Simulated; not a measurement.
Mo2C:

```xyz
3
Lattice="3.0560 0.0000 0.0000 -1.5280 2.6466 0.0000 0.0000 0.0000 4.6390" Properties=species:S:1:pos:R:3 pbc="T T T"
Mo    1.5280    0.8822    3.4803
Mo    0.0000    1.7644    1.1587
C     0.0000    0.0000    2.3195
```

The cell comes from a database or a generator and needn't be the stable form of this composition.

Base run:

- Program: an electronic-structure code
- Functional: r2SCAN
- Potentials or basis: built-in PAW
- Cutoff: 500 eV (not typed: the program's choice for these potentials)
- k mesh: 10 × 10 × 6
- Occupations: fermi-dirac, width 0.05 eV
- Spin: no spin polarisation

Its results: band gap on the k mesh none (metal or under the smearing width); pressure -0.3 GPa; largest force 0.052 eV/Å.

Q: The run is repeated on the same cell with these changes: functional from r2SCAN to LDA; cutoff from 500 eV (not typed: the program's choice for these potentials) to 420 eV (not typed: the program's choice for these potentials). What comes out?

A: Band gap on the k mesh none (metal or under the smearing width); pressure -10.6 GPa; largest force 0.231 eV/Å.

Caveats: the PAW data sets come from PBE, with cores solved anew for the run's functional, which leaves a small shift of forces and pressure.

Wall-clock times with 3 atoms in the input: LDA band structure, 3 s; r2SCAN band structure, 5.1 s. They ran on 2 threads of AMD EPYC 7R43 (Zen 3). Launch command: `dft run input.yaml --threads 2 --pin off --max-ram 5632MiB --backend cpu --events-out ev --progress --plain --runs-dir out`. Each time covers all that its run computed. The hosts were shared with other jobs. The program was a development build.
